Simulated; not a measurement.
BaAs2Rh2:

```
CELL_PARAMETERS angstrom
-2.03061 2.03061 6.53015
2.03061 -2.03061 6.53015
2.03061 2.03061 -6.53015
ATOMIC_POSITIONS crystal
Ba 0.00000 0.00000 0.00000
Rh 0.25000 0.75000 0.50000
Rh 0.75000 0.25000 0.50000
As 0.64524 0.64524 0.00000
As 0.35476 0.35476 0.00000
```

The cell is a database's computed one.

Base run:

| Property | Result |
| --- | --- |
| Program | unnamed code |
| Functional | revPBE |
| Potentials or basis | built-in PAW |
| Cutoff | 420 eV (not typed: the program's choice for these potentials) |
| k mesh | 9 × 9 × 9 |
| Occupations | fermi-dirac, width 0.05 eV |
| Spin | no spin polarisation |

Its results: band gap on the k mesh none (metal or under the smearing width); pressure 3.2 GPa; largest force 0.462 eV/Å.

Task: The run is repeated on the same cell with these changes: functional from revPBE to BLYP. What comes out?

Result: Band gap on the k mesh none (metal or under the smearing width); pressure 7.5 GPa; largest force 0.767 eV/Å.

Caveats: spin-orbit coupling is left out, which moves the levels of the heavy elements; the PAW data sets come from PBE, with cores solved anew for the run's functional, which leaves a small shift of forces and pressure.

Wall times with 5 atoms in the input: BLYP band structure, 8 s; revPBE band structure, 12 s. They ran on 2 threads of AMD EPYC 9R45 (Zen 5). Launch command: `dft run input.yaml --threads 2 --pin off --max-ram 5632MiB --backend cpu --events-out ev --progress --plain --runs-dir out`. Each time covers all that its run computed. The hosts were shared with other jobs. The program was a development build.
